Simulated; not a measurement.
A plane-wave DFT run (scalar-relativistic PAW potentials unless the input names others): input and command.

```yaml
crystal:
  lattice:
    - [3.1655936059, 0.0, 0.0]
    - [0.0, 3.1655936059, 0.0]
    - [0.0, 0.0, 3.1655936059]
  atoms:
    - { symbol: Mo, position: [0.0, 0.0, 0.0] }
    - { symbol: Ti, position: [0.5, 0.5, 0.5] }
basis:
  ecutwfc: "50 eV"
kpoints:
  mp_grid: { grid: [12, 12, 12] }
hamiltonian:
  xc: pbe
scf:
  occupations: { method: gaussian, width: 0.1 }
  max_iter: 75
output:
  forces: true
  eigenvalues: true
  stress: true
```

```bash
dft run input.yaml --threads 2 --pin off --max-ram 5120MiB --backend cpu --events-out ev --progress --plain --runs-dir out
```

Abridged log:
```
Pseudopotentials: kind: paw
Pseudopotential: Mo, paw, valence charge 14, recommended cutoff 420 eV (normal)
Pseudopotential: Ti, paw, valence charge 12, recommended cutoff 420 eV (normal)
Functional definition: PBE
Crystal: 2 atoms, lattice volume = 31.722 Å³
Basis set: ecut = 50 eV, 27 PW (Γ), exchange–correlation on 16×16×16 points (8 copies of the dense FFT grid, shifted against one another)
Bands: 17, of which v1, the nominal top of the filled ones, is band 13 counted from 1 (12 counted from 0)
Symmetry: 48 space group operations
Space group: Pm-3m (ITA 221), of the structure as read, at distance tolerance 3.2e-5 Å
k-points: 84 of 1728
Initial density: superposition of atomic densities (neutral atoms: chi_scale 0, normalization atom), corrected by the library's trained network
Initial wavefunctions: pseudopotential atomic-orbital guess
Functional: x = pbe(κ = 0.804, μ = 0.21951497), c = pbe(β = 0.06672455)
SCF iter   1: F=—  HF=-7105.877180 eV  |F-HF|=—  |Δ(HF+E_count)|=         —  Δρ=1.04e0  dr2=3.08e2  ethr=1.77e-3  ⟨swp⟩=1.0  Hψ=2149  notcnv=0
SCF iter   2: F=—  HF=-6975.375679 eV  |F-HF|=—  |Δ(HF+E_count)|=    1.31e2  Δρ=7.13e-1  dr2=1.52e2  ethr=1.77e-3  ⟨swp⟩=1.4  Hψ=2424  notcnv=0
SCF iter   3: F=—  HF=-6849.855420 eV  |F-HF|=—  |Δ(HF+E_count)|=    1.26e2  Δρ=4.76e-2  dr2=7.09e-1  ethr=1.77e-3  ⟨swp⟩=2.6  Hψ=3574  notcnv=0  trunc=1
SCF iter   4: F=—  HF=-6849.867090 eV  |F-HF|=—  |Δ(HF+E_count)|=   1.17e-2  Δρ=3.89e-3  dr2=6.53e-3  ethr=1.77e-3  ⟨swp⟩=1.2  Hψ=1990  notcnv=0  defer=2
SCF iter   5: F=—  HF=-6849.863790 eV  |F-HF|=—  |Δ(HF+E_count)|=   3.30e-3  Δρ=7.60e-4  dr2=2.36e-4  ethr=2.51e-5  ⟨swp⟩=1.9  Hψ=1774  notcnv=0  defer=2
SCF iter   6: F=—  HF=-6849.863704 eV  |F-HF|=—  |Δ(HF+E_count)|=   8.58e-5  Δρ=1.40e-4  dr2=3.58e-6  ethr=9.09e-7  ⟨swp⟩=2.0  Hψ=1740  notcnv=0  defer=2
SCF iter   7: F=—  HF=-6849.796942 eV  |F-HF|=—  |Δ(HF+E_count)|=   6.68e-2  Δρ=7.93e-5  dr2=1.49e-6  ethr=3.85e-10  ⟨swp⟩=6.5  Hψ=6340  notcnv=0
SCF iter   8: F=—  HF=-6849.796942 eV  |F-HF|=—  |Δ(HF+E_count)|=   6.68e-8  Δρ=8.44e-5  dr2=1.68e-6  ethr=5.74e-9  ⟨swp⟩=1.0  Hψ=1417  notcnv=0
SCF iter   9: F=—  HF=-6849.796942 eV  |F-HF|=—  |Δ(HF+E_count)|=   2.12e-7  Δρ=6.76e-5  dr2=1.07e-6  ethr=5.74e-9  ⟨swp⟩=1.0  Hψ=1417  notcnv=0
SCF iter  10: F=-6849.796942 eV  HF=-6849.796942 eV  |F-HF|=4.18e-8  |Δ(HF+E_count)|=   3.40e-7  Δρ=1.98e-5  dr2=9.37e-8  ethr=3.85e-10  ⟨swp⟩=3.3  Hψ=4550  notcnv=0
SCF 1 converged in 10 iterations: F = -6849.796942 eV  dr2 = 9.37e-8
SCF converged after 10 iterations
Free energy (F): -6849.796942 eV
Harris-Foulkes:  -6849.796942 eV  (|F-HF|=4.18e-8)
Internal energy: -6849.793848 eV  (E = F + TS)
E sigma→0 (E₀):  -6849.795395 eV
Entropy (-TS):   -0.003093 eV (-1.547 meV/atom)
Fermi energy:    28.501239 eV
--- Forces (eV/Å), atoms counted from 1 ---
  atom   1  Mo     0.00000000     0.00000000     0.00000000
  atom   2  Ti     0.00000000     0.00000000     0.00000000
--- Stress (GPa, compression-positive) ---
    -2823.936614       0.000000       0.000000
        0.000000   -2823.936614       0.000000
        0.000000       0.000000   -2823.936614
  P = ⅓ Tr σ = -2823.9366 GPa (-28239.366 kbar)
```

Question: What should be changed?

Answer: The fault is a cutoff far too low (basis.ecutwfc: 420 → "50 eV", the first being the value of the sound run). Setting it back cures it. The log, from which this was withheld above, says: «Warning: basis.ecutwfc = 50 eV is below the records' recommended 420 eV, and the density's cutoff is lower with it unless basis.ecutrho_ratio is high enough to keep the records' density cutoff: compare with a run at a higher cutoff» The run converged all the same, with an energy at zero smearing 303.0 eV/atom above the reference's, pressure -2823.94 GPa, largest force 0.000 eV/Å, no gap on the mesh, so convergence alone doesn't show that an input is right. A reference run on usual settings, whose relaxation ended at this geometry, converged, and the end of its own relaxation has pressure 0.04 GPa, largest force 0.000 eV/Å, no gap on the mesh.

The run took 0.46 s on 2 threads of Intel(R) Xeon(R) Platinum 8488C (Sapphire Rapids), on a shared host, peak memory 0.32 GiB.